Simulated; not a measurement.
## W2N3 under pressure: fit and missing row

W2N3, Cm, a = 4.978 Å, b = 8.566 Å, c = 5.315 Å, β = 108.3°. The structure is a Materials Project entry; whether it is the stable form wasn't checked. The program: PBEsol, PAW, 420 eV, Γ-centred 8×8×8 mesh on 10 atoms, Gaussian smearing 0.10 eV; no spin polarisation. Cell and atoms are relaxed at each pressure, and no other structure is tried, so the rows at high pressure may lie past a change of phase.

| V (Å³/atom) | P (GPa) |
| --- | --- |
| 9.850 | 30.01 |
| 10.254 | 15.01 |
| 10.473 | 8.00 |
| 10.646 | 3.00 |
| 10.757 | 0.00 |
| ? | -3.00 |

**Question.** Take V0 = 10.757 Å³/atom, fit the third-order Birch–Murnaghan form to the other rows, and predict the missing volume.

**Answer.** With the Eulerian strain f = ½[(V0/V)^(2/3) − 1] and y = P/[3f(1 + 2f)^(5/2)], the form is the line y = B0 + 1.5 B0 (B0′ − 4) f. Rows (f, y): 0.03024, 285.6; 0.01622, 284.8; 0.00900, 283.4; 0.00347, 283.2. Means f = 0.01473, y = 284.25; Σ(Δf)² = 0.0004024, ΣΔfΔy = 0.03845; the slope is their ratio. y = 282.8 + 95.56 f GPa, so B0 = 282.8 GPa and B0′ = 4 + 2 × (95.56)/(3 × 282.8) = 4.23. P = -3.00 GPa is met at f = -0.00361 (y = 282.46), so V = V0 (1 + 2f)^(−3/2) = 10.874 Å³/atom. The run gave 10.875 Å³/atom, so the fit is 0.001 Å³/atom too low, a small miss on the scale of the series. The form still works here, 22 % of the fitted range beyond its end.

Spin–orbit coupling is left out, which can shift energies with elements as heavy as these.

Cost: 6 of the runs behind this (inputs of 10 atoms) took 78 s to 7.8 min of wall time each (median 98 s), on 2 threads of AMD EPYC 9R45 (Zen 5) or Arm Neoverse V1. For example: PBEsol cell relaxation, 7.8 min. Launch command: `dft run input.yaml --threads 2 --pin off --max-ram 5120MiB --backend cpu --events-out ev --progress --plain --runs-dir out`. The hosts were shared with other jobs. The program was a development build.
